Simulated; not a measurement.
Ba$_{2}$N, DFT, LDA, all-electron PAW with datasets made for the crystal, scalar-relativistic, run on 1 thread of Intel(R) Xeon(R) Platinum 8488C (Sapphire Rapids) on a shared host.

The cell comes from COD entry 1535917, which wasn't checked; take it as a given geometry. The listed cell was then made from it by scaling, straining or moving an atom.

Command: `dft run input.yaml --threads 1 --pin off --max-ram 4096MiB --backend cpu --events-out ev --progress --plain --runs-dir out`

```yaml
crystal:
  lattice:
    - [1.9887254693, 1.1481911851, 7.3350555352]
    - [-1.9887254693, 1.1481911851, 7.3350555352]
    - [0.0, -2.29638237, 7.3350555352]
  atoms:
    - { symbol: Ba, position: [0.2669, 0.2669, 0.2669] }
    - { symbol: Ba, position: [0.7331, 0.7331, 0.7331] }
    - { symbol: "N", position: [0.0, 0.0, 0.0] }
kpoints:
  mp_grid: { grid: [9, 9, 9] }
scf:
  occupations: { method: fermi_dirac, width: 0.02 }
hamiltonian:
  xc: lda
  pseudopotentials: { kind: all_electron, datasets: crystal }
output:
  forces: true
  stress: true
  eigenvalues: true
  efg: { contact_densities: true }
```

Problem. How large is the problem that the program sets up?

Solution. 85 irreducible k-points, 955 plane waves at Γ, 17 bands.

Problem. About how long does it take, and how much memory does it use?

Solution. 21 s of wall time for 13 SCF iterations, with a peak of 0.78 GiB. Times on shared machines scatter by tens of per cent.

Problem. And the same cell and mesh by PAW with the default files, asked for forces, stress, eigenvalues, efg, write_density, write_potential, elf, on the same hardware?

Solution. 9.3 s, peak memory 0.53 GiB.
